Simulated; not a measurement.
Input and command of a plane-wave DFT calculation:

```yaml
crystal:
  lattice:
    - [0.0, 3.2446715277, 3.2446715277]
    - [3.2446715277, 0.0, 3.2446715277]
    - [3.2446715277, 3.2446715277, 0.0]
  atoms:
    - { symbol: Cd, position: [0.0106182096, 0.0946886027, -0.0695986438] }
    - { symbol: Te, position: [0.7393817904, 0.6553113973, 0.8195986438] }
basis:
  ecutwfc: 420
kpoints:
  mp_grid: { grid: [8, 8, 8] }
hamiltonian:
  xc: pbesol
scf:
  occupations: { method: gaussian, width: 0.05 }
output:
  forces: true
  stress: true
  eigenvalues: true
relax:
  adjacent_minimum: "off"
  f_tol: 0.01
  max_steps: 80
  cell: { stress_tol: 0.1 }
```

```bash
dft run input.yaml --threads 1 --pin off --max-ram 2560MiB --backend cpu --events-out ev --progress --plain --runs-dir out
```

Processor: AMD EPYC 7R43 64-Core Processor (Zen 3), 1 thread, on a host shared with other jobs.

Q: How long does it run, and how much memory does it take?

A: About 5.5 min on 1 thread of AMD EPYC 7R43 64-Core Processor (Zen 3) (shared host), peak memory 0.71 GiB. It solves 22 bands at 260 k points (the mesh reduced by the symmetry that the task leaves, which can be less than the crystal's) with about 1363 plane waves (on the last cell), in 39 SCF iterations over 7 ionic steps.
